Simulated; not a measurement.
**WSeS: relaxation of cell and atoms with LDA**

Slab: WSeS, a slab with vacuum.

```
W Se S
1.0
     3.24783    0.00000    0.00000
    -1.62392    2.81270    0.00000
     0.00000    0.00000   22.77338
W Se S
2 2 2
Direct
  0.33333 0.66667 0.45132
  0.00000 0.00000 0.15055
  0.00000 0.00000 0.37720
  0.00000 0.00000 0.52538
  0.33333 0.66667 0.21810
  0.33333 0.66667 0.08305
```

| Property | Result |
| --- | --- |
| Program | unnamed code |
| Task | relaxation of cell and atoms |
| Functional | LDA |
| Potentials or basis | built-in PAW |
| Cutoff | 420 eV (not typed: the program's choice for these potentials) |
| k mesh | 9 × 9 × 2 |
| Occupations | fermi-dirac, width 0.05 eV |
| Spin | no spin polarisation |

The relaxed volume is 32.06 Å³/atom, the relaxed cell is a = 3.185 Å, b = 3.185 Å, c = 21.894 Å, α = 90.00°, β = 90.00°, γ = 120.00° and the space group after relaxing (to 0.05 Å) is P3m1 (No. 156). The energy gained by relaxing is 22.0 meV/atom, the ionic steps are 8 and the band gap on the k mesh is 1.06 eV, direct.

The path:
```tsv
step	energy change (eV)	largest force (eV/Å)	volume (Å³)
1	0.0000	0.3979	208.04
2	-0.1079	0.1620	198.58
3	-0.1272	0.0590	194.62
4	-0.1296	0.0511	194.07
5	-0.1331	0.0134	192.71
6	-0.1332	0.0413	192.31
7	-0.1333	0.0010	192.35
8	-0.1317	0.0005	192.35
```

Final structure:
```yaml
crystal:
  lattice:
    - [3.18508, 0.00000, 0.00000]
    - [-1.59254, 2.75836, 0.00000]
    - [0.00000, 0.00000, 21.89420]
  atoms:
    - { symbol: W, position: [0.33333, 0.66667, 0.44341] }
    - { symbol: W, position: [0.00000, 0.00000, 0.15845] }
    - { symbol: Se, position: [0.00000, 0.00000, 0.36612] }
    - { symbol: Se, position: [0.00000, 0.00000, 0.52056] }
    - { symbol: S, position: [0.33333, 0.66667, 0.22888] }
    - { symbol: S, position: [0.33333, 0.66667, 0.08818] }
```

Levels at points of the mesh, in eV from the valence-band top:
```csv
k point,band 34,band 35,band 36,band 37,band 38,band 39
"(0.00, 0.00, 0.00)",-0.95,-0.82,-0.02,2.25,2.25,2.50
"(0.00, 0.00, -0.50)",-0.95,-0.82,-0.02,2.25,2.25,2.50
```

Wall time 91 s on 2 threads of Arm Neoverse V2 (shared host), peak memory 0.53 GiB.

Caveat: odd divisions of the mesh miss points on the zone boundary, where band edges often lie, so the gap on the mesh can be too wide; the plane-wave basis is chosen anew once the cell has moved, so the energies of steps on either side of that aren't comparable; spin-orbit coupling is left out, which moves the levels of the heavy elements; the PAW data sets come from PBE, with cores solved anew for the run's functional, which leaves a small shift of forces and pressure. A hybrid or GW would open this gap; LDA tends to underestimate it.
